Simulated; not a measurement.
# TaS2 (P-3m1): equation of state

Aim: energy against volume of TaS2 in PBE, for its equilibrium volume and stiffness.

All numbers are computed with an electronic-structure code; they aren't measurements. Logs are shortened: lines on timing, memory, paths and dates and some standing lists are left out, and cuts for length are marked.

## 1. The crystal as given

The structure is trigonal, space group P-3m1 (No. 164). The conventional cell has a = 3.350 Å, b = 3.350 Å, c = 5.860 Å, α = 90.00°, β = 90.00°, γ = 120.00°. Ta (site symmetry -3m) has 6 S at 2.43 Å as nearest neighbours. S (site symmetry 3m) has 3 Ta at 2.43 Å as nearest neighbours.

## 2. Single point, PBE, 17.85 Å³/atom (volume scaled by 0.94)

input.yaml reads:

```yaml
crystal:
  lattice:
    - [3.2816134642, 0.0, 0.0]
    - [-1.6408067321, 2.8419606254, 0.0]
    - [0.0, 0.0, 5.7403745971]
  atoms:
    - { symbol: Ta, position: [0.0, 0.0, 0.0] }
    - { symbol: S, position: [0.6666666667, 0.3333333333, 0.75] }
    - { symbol: S, position: [0.3333333333, 0.6666666667, 0.25] }
hamiltonian:
  xc: pbe
  pseudopotentials: { kind: paw }
kpoints:
  mp_grid: { grid: [9, 9, 5] }
scf:
  occupations: { method: fermi_dirac, width: 0.05 }
output:
  forces: true
  stress: true
  eigenvalues: true
  write_density: true
  write_potential: true
  elf: true
  volumetric_format: npy
```

Potentials or basis: built-in PAW.

The run is started by

```sh
dft run input.yaml --threads 2 --pin off --max-ram 5120MiB --backend cpu --events-out ev --progress --plain --runs-dir out
```

The log of the run:

```text
Warning: RAYON_NUM_THREADS=2 ignored (pool sized by the plan → 2); use --threads N
Engine: dft, aarch64-unknown-linux-gnu
Pseudopotentials: kind: paw
Pseudopotential: Ta, paw, valence charge 13, recommended cutoff 420 eV (normal), Ta.paw
Pseudopotential: S, paw, valence charge 6, recommended cutoff 420 eV (normal), S.paw
Functional definition: PBE
  parameter kappa = 0.804
  parameter beta = 0.06672455060314922
  exchange = pbe_x(kappa = kappa, mu = beta*pi^2/3)
  correlation = pbe_c(beta = beta)
Crystal: 3 atoms, lattice volume = 53.536 Å³
Basis set: ecut = 420 eV, 1051 PW (Γ), exchange–correlation on 48×48×80 points (8 copies of the dense FFT grid, shifted against one another)
Bands: 17, of which v1, the nominal top of the filled ones, is band 13 counted from 1 (12 counted from 0)
Symmetry: 12 space group operations
Space group: P-3m1 (ITA 164), of the structure as read, at distance tolerance 3.8e-5 Å
k-points: 50 of 405
Non-local potential: Ta, projectors of the file, l = 0: 3, l = 1: 2, l = 2: 2, l = 3: 1
Non-local potential: S, projectors of the file, l = 0: 2, l = 1: 2, l = 2: 2
PAW form: soft (Blöchl's): semilocal exchange-correlation on the pseudo side does not see the compensation charge
PAW one-centre angular grid: Ta, 590 points (default); XC on 64 Gauss nodes
PAW one-centre angular grid: S, 110 points (default); XC on 64 Gauss nodes
Initial density: superposition of atomic densities (neutral atoms: chi_scale 0, normalization atom), corrected by the library's trained network
Initial wavefunctions: pseudopotential atomic-orbital guess
Functional: x = pbe(κ = 0.804, μ = 0.2195149727645171), c = pbe(β = 0.06672455060314922)
SCF iter   1: F=—  HF=-11739.056241 eV  |F-HF|=—  |Δ(HF+E_count)|=         —  Δρ=2.64e-3  dr2=5.97e-3  ethr=1.77e-3  ⟨swp⟩=6.0  Hψ=4921  notcnv=0
preconditioner: auto → Kerker (q_TF=auto, 2.403 Å⁻¹)  [metal: Δε(μ)=0.007 eV  Ē_g=9.368 eV  σ=0.050 eV  W_gap=0.04  n_scr=10 (ndim 8)  ℏωp=20.9 eV  f_vac=0.009  D(μ)=1.80/eV (n_scr^D=22)]
SCF iter   2: F=—  HF=-11739.053126 eV  |F-HF|=—  |Δ(HF+E_count)|=   3.12e-3  Δρ=1.35e-3  dr2=1.58e-3  ethr=2.39e-5  ⟨swp⟩=2.3  Hψ=1484  notcnv=0
SCF iter   3: F=—  HF=-11739.053318 eV  |F-HF|=—  |Δ(HF+E_count)|=   1.92e-4  Δρ=2.69e-4  dr2=1.78e-4  ethr=6.30e-6  ⟨swp⟩=2.0  Hψ=1172  notcnv=0
SCF iter   4: F=—  HF=-11739.053310 eV  |F-HF|=—  |Δ(HF+E_count)|=   8.41e-6  Δρ=1.21e-4  dr2=3.25e-5  ethr=7.10e-7  ⟨swp⟩=2.0  Hψ=1178  notcnv=0
SCF iter   5: F=—  HF=-11739.053375 eV  |F-HF|=—  |Δ(HF+E_count)|=   6.52e-5  Δρ=5.31e-5  dr2=2.76e-6  ethr=1.30e-7  ⟨swp⟩=2.0  Hψ=1173  notcnv=0
SCF iter   6: F=—  HF=-11739.053376 eV  |F-HF|=—  |Δ(HF+E_count)|=   1.30e-6  Δρ=1.26e-5  dr2=1.48e-7  ethr=1.10e-8  ⟨swp⟩=2.1  Hψ=1181  notcnv=0
SCF iter   7: F=-11739.053376 eV  HF=-11739.053376 eV  |F-HF|=2.20e-9  |Δ(HF+E_count)|=   1.40e-7  Δρ=2.71e-6  dr2=4.69e-9  ethr=4.00e-10  ⟨swp⟩=10.0  Hψ=6099  notcnv=0
SCF 1 converged in 7 iterations: F = -11739.053376 eV  dr2 = 4.69e-9
SCF converged after 7 iterations
Free energy (F): -11739.053376 eV
Harris-Foulkes:  -11739.053376 eV  (|F-HF|=2.20e-9)
Internal energy: -11739.039270 eV  (E = F + TS)
E sigma→0 (E₀):  -11739.046323 eV
Entropy (-TS):   -0.014106 eV (-4.702 meV/atom)
Fermi energy:    11.650921 eV
--- Per-component energies (eV) ---
  E_band       = -163.536166
  E_kinetic    = 589.436400
  E_local      = -1380.048619  (includes V_loc(G=0)·N_el)
  E_nonlocal   = 72.620129
  E_hartree    = 531.261557
  E_xc         = -416.456520
  E_vxc        = -383.922289  (∫ρ·V_xc dr)
  E_paw        = -9598.254104  (= ΣΔE_a)
  E_vpaw       = -124.146613  (= ΣTr[D̂ρ^β])
  E_aug_tail   = 0.000157  (compensation charges beyond the density's cutoff)
  E_ewald      = -1537.598270
  E_smearing   = -0.014106  (= −TS)
  E_closure    = 0.000000  (closes the sum)
  Σ components = -11739.053376   (vs F -11739.053376, Δ=0.00e0)
--- Forces (eV/Å), atoms counted from 1 ---
  atom   1  Ta     0.00000000    -0.00000000     0.00000000
  atom   2  S     -0.00000000     0.00000000    -2.40529276
  atom   3  S      0.00000000    -0.00000000     2.40529276
  max |Σ_I F_I| component: 1.31e-31 eV/Å
--- Stress (GPa, compression-positive) ---
       18.600814       0.000000       0.000000
       -0.000000      18.600814      -0.000000
        0.000000      -0.000000      23.590216
  P = ⅓ Tr σ = 20.2639 GPa (202.639 kbar)
--- Band table (eV; the first three rows and the last of 50) ---
  k-point 0: bands = ["-56.8610", "-23.4539", "-23.3703", "-23.3703", "-3.9066", "-1.5564", "4.2884", "7.1449", "7.1449", "10.3124", "10.9254", "10.9254", "11.6513", "11.6513", "11.8982", "16.0108", "16.0108"]
  k-point 1: bands = ["-56.8610", "-23.4541", "-23.3703", "-23.3703", "-3.8201", "-1.7472", "4.6680", "7.1550", "7.1550", "9.3937", "10.8711", "10.8711", "11.6396", "11.6396", "12.5064", "16.1719", "16.1719"]
  k-point 2: bands = ["-56.8610", "-23.4542", "-23.3703", "-23.3703", "-3.6472", "-2.0738", "5.4723", "7.1717", "7.1717", "8.1461", "10.7869", "10.7869", "11.6200", "11.6200", "13.0240", "16.4520", "16.4520"]
  k-point 49: bands = ["-56.8402", "-23.6422", "-23.6422", "-23.3633", "-1.4975", "-1.4975", "5.7618", "5.7618", "5.9135", "7.7910", "7.9553", "7.9553", "12.9756", "13.2506", "13.2506", "16.9692", "16.9692"]
```

Wall time 1.5 s (2 threads of Arm Neoverse V2, shared host); peak memory 0.34 GiB.

Results:

| Item | Value |
| --- | --- |
| Free energy | -11739.0534 eV |
| Pressure | 20.3 GPa |
| Largest force | 2.405 eV/Å |
| Band gap on the k mesh | none (metal or under the smearing width) |

Caveat: this functional lacks dispersion, which binds the layers, so the pressure and a relaxed spacing across them are unreliable; forces of over 1 eV/Å show positions far from the minimum, so gaps and moduli don't describe the material at rest.

## 3. Single point, PBE, 18.23 Å³/atom (volume scaled by 0.96)

input.yaml: that of step 2 with these lines changed.

```diff
@@ -2,5 +2,5 @@
   lattice:
-    - [3.2816134642, 0.0, 0.0]
-    - [-1.6408067321, 2.8419606254, 0.0]
-    - [0.0, 0.0, 5.7403745971]
+    - [3.3047241796, 0.0, 0.0]
+    - [-1.6523620898, 2.8619750921, 0.0]
+    - [0.0, 0.0, 5.7808011022]
   atoms:
```

Potentials or basis: built-in PAW.

The run is started by

```sh
dft run input.yaml --threads 2 --pin off --max-ram 5120MiB --backend cpu --events-out ev --progress --plain --runs-dir out
```

Run time: 1.5 s. Hardware: 2 threads of Arm Neoverse V2, shared host; peak memory 0.34 GiB.

It converged, with:

```yaml
Free_energy: -11739.1827 eV
Pressure: 16.2 GPa
Largest_force: 1.986 eV/Å
Band_gap_on_the_k_mesh: none (metal or under the smearing width)
```

Caveat: this functional lacks dispersion, which binds the layers, so the pressure and a relaxed spacing across them are unreliable; forces of over 1 eV/Å show positions far from the minimum, so gaps and moduli don't describe the material at rest.

## 4. Single point, PBE, 18.60 Å³/atom (volume scaled by 0.98)

input.yaml: that of step 3 with these lines changed.

```diff
@@ -2,5 +2,5 @@
   lattice:
-    - [3.3047241796, 0.0, 0.0]
-    - [-1.6523620898, 2.8619750921, 0.0]
-    - [0.0, 0.0, 5.7808011022]
+    - [3.3275161011, 0.0, 0.0]
+    - [-1.6637580505, 2.8817134751, 0.0]
+    - [0.0, 0.0, 5.8206699559]
   atoms:
```

The run is started by

```sh
dft run input.yaml --threads 2 --pin off --max-ram 5120MiB --backend cpu --events-out ev --progress --plain --runs-dir out
```

It took 1.8 s on 2 threads of Arm Neoverse V2, shared host; peak memory 0.34 GiB.

The run converged. Its results:

```
Free energy            : -11739.2845 eV
Pressure               : 12.5 GPa
Largest force          : 1.596 eV/Å
Band gap on the k mesh : none (metal or under the smearing width)
```

Caveat: this functional lacks dispersion, which binds the layers, so the pressure and a relaxed spacing across them are unreliable; forces of over 1 eV/Å show positions far from the minimum, so gaps and moduli don't describe the material at rest.

## 5. Single point, PBE, 18.98 Å³/atom

input.yaml: that of step 4 with these lines changed.

```diff
@@ -2,5 +2,5 @@
   lattice:
-    - [3.3275161011, 0.0, 0.0]
-    - [-1.6637580505, 2.8817134751, 0.0]
-    - [0.0, 0.0, 5.8206699559]
+    - [3.35, 0.0, 0.0]
+    - [-1.675, 2.9011851027, 0.0]
+    - [0.0, 0.0, 5.86]
   atoms:
@@ -20,5 +20 @@
   eigenvalues: true
-  write_density: true
-  write_potential: true
-  elf: true
-  volumetric_format: npy
```

The run is started by

```sh
dft run input.yaml --threads 2 --pin off --max-ram 5120MiB --backend cpu --events-out ev --progress --plain --runs-dir out
```

Run time: 1.1 s. Hardware: 2 threads of Arm Neoverse V2, shared host; peak memory 0.34 GiB.

The run converged. Its results:

- Free energy: -11739.3613 eV
- Pressure: 9.2 GPa
- Largest force: 1.232 eV/Å
- Band gap on the k mesh: none (metal or under the smearing width)

Caveat: this functional lacks dispersion, which binds the layers, so the pressure and a relaxed spacing across them are unreliable; forces of over 1 eV/Å show positions far from the minimum, so gaps and moduli don't describe the material at rest.

## 6. Single point, PBE, 19.36 Å³/atom (volume scaled by 1.02)

input.yaml: that of step 5 with these lines changed.

```diff
@@ -2,5 +2,5 @@
   lattice:
-    - [3.35, 0.0, 0.0]
-    - [-1.675, 2.9011851027, 0.0]
-    - [0.0, 0.0, 5.86]
+    - [3.372186077, 0.0, 0.0]
+    - [-1.6860930385, 2.920398809, 0.0]
+    - [0.0, 0.0, 5.898809078]
   atoms:
```

Potentials or basis: built-in PAW.

The run is started by

```sh
dft run input.yaml --threads 2 --pin off --max-ram 5120MiB --backend cpu --events-out ev --progress --plain --runs-dir out
```

Run time: 1.1 s. Hardware: 2 threads of Arm Neoverse V2, shared host; peak memory 0.34 GiB.

Results (log left out):

| Item | Value |
| --- | --- |
| Free energy | -11739.4154 eV |
| Pressure | 6.1 GPa |
| Largest force | 0.893 eV/Å |
| Band gap on the k mesh | none (metal or under the smearing width) |

Caveat: this functional lacks dispersion, which binds the layers, so the pressure and a relaxed spacing across them are unreliable.

## 7. Single point, PBE, 19.74 Å³/atom (volume scaled by 1.04)

input.yaml: that of step 6 with these lines changed.

```diff
@@ -2,5 +2,5 @@
   lattice:
-    - [3.372186077, 0.0, 0.0]
-    - [-1.6860930385, 2.920398809, 0.0]
-    - [0.0, 0.0, 5.898809078]
+    - [3.3940840028, 0.0, 0.0]
+    - [-1.6970420014, 2.939362969, 0.0]
+    - [0.0, 0.0, 5.9371141064]
   atoms:
```

The run is started by

```sh
dft run input.yaml --threads 2 --pin off --max-ram 5120MiB --backend cpu --events-out ev --progress --plain --runs-dir out
```

Wall time 1.1 s (2 threads of Arm Neoverse V2, shared host); peak memory 0.34 GiB.

It converged, with:

| Property | Result |
| --- | --- |
| Free energy | -11739.4489 eV |
| Pressure | 3.4 GPa |
| Largest force | 0.577 eV/Å |
| Band gap on the k mesh | none (metal or under the smearing width) |

Caveat: this functional lacks dispersion, which binds the layers, so the pressure and a relaxed spacing across them are unreliable.

## 8. Single point, PBE, 20.12 Å³/atom (volume scaled by 1.06)

input.yaml: that of step 7 with these lines changed.

```diff
@@ -2,5 +2,5 @@
   lattice:
-    - [3.3940840028, 0.0, 0.0]
-    - [-1.6970420014, 2.939362969, 0.0]
-    - [0.0, 0.0, 5.9371141064]
+    - [3.4157029551, 0.0, 0.0]
+    - [-1.7078514776, 2.9580855309, 0.0]
+    - [0.0, 0.0, 5.9749311394]
   atoms:
```

The run is started by

```sh
dft run input.yaml --threads 2 --pin off --max-ram 5120MiB --backend cpu --events-out ev --progress --plain --runs-dir out
```

Wall time 1.6 s (2 threads of Arm Neoverse V2, shared host); peak memory 0.34 GiB.

The run converged. Its results:

```yaml
Free_energy: -11739.4638 eV
Pressure: 0.9 GPa
Largest_force: 0.282 eV/Å
Band_gap_on_the_k_mesh: none (metal or under the smearing width)
```

Caveat: this functional lacks dispersion, which binds the layers, so the pressure and a relaxed spacing across them are unreliable.

## 9. Equation of state, PBE

Potentials or basis: built-in PAW.

This step only gathers the single runs of the series.

What came out:

- Equilibrium volume: 20.26 Å³/atom (rough: see the caveat)
- Bulk modulus at fixed shape and positions: 123 GPa (rough)

Energy against volume, from the lowest point:
| volume (Å³/atom) | energy (meV/atom) |
| --- | --- |
| 17.845 | 136.82 |
| 18.225 | 93.70 |
| 18.605 | 59.78 |
| 18.984 | 34.19 |
| 19.364 | 16.16 |
| 19.744 | 4.97 |
| 20.123 | 0.00 |

Caveat: the minimum lies near or beyond the end of the volumes run; the cell was scaled at fixed shape and fractional positions, which overstates the stiffness of a crystal with free parameters, most of all of layers and chains; this functional lacks dispersion, which binds the layers, so the pressure and a relaxed spacing across them are unreliable.
